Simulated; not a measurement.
A plane-wave DFT run (scalar-relativistic PAW potentials unless the input names others): input and command.

```yaml
crystal:
  lattice:
    - [3.8455771171, 0.0, 0.0]
    - [0.0, 3.8455771171, 0.0]
    - [0.0, 0.0, 3.8455771171]
  atoms:
    - { symbol: Cu, position: [0.5, 0.0, 0.0] }
    - { symbol: Cu, position: [0.0, 0.5, 0.0] }
    - { symbol: Cu, position: [0.0, 0.0, 0.5] }
    - { symbol: Pd, position: [0.5, 0.5, 0.5] }
    - { symbol: "N", position: [0.0, 0.0, 0.0] }
basis:
  ecutwfc: "400 K"
kpoints:
  mp_grid: { grid: [10, 10, 10] }
hamiltonian:
  xc: pbe
scf:
  occupations: { method: gaussian, width: 0.1 }
  max_iter: 80
output:
  forces: true
  eigenvalues: true
  stress: true
```

```bash
dft run input.yaml --threads 1 --pin off --max-ram 2560MiB --backend cpu --events-out ev --progress --plain --runs-dir out
```

What will the program do with this input?

The program refuses it, because of a cutoff in the wrong unit (basis.ecutwfc: 420 → "400 K"). With the sound run's settings it is accepted.

Abridged log:
```
Error: inconsistent input (basis.ecutwfc, kpoints): the smallest per-k basis holds n_pw = 0 plane waves (k-point 1, counted from 0 among those solved) but the deck needs at least 41 band(s) per channel, and no run solves more bands than the smallest per-k basis has plane waves; raise basis.ecutwfc until the smallest per-k basis, which caps the automatic band count, holds at least 41 plane waves
```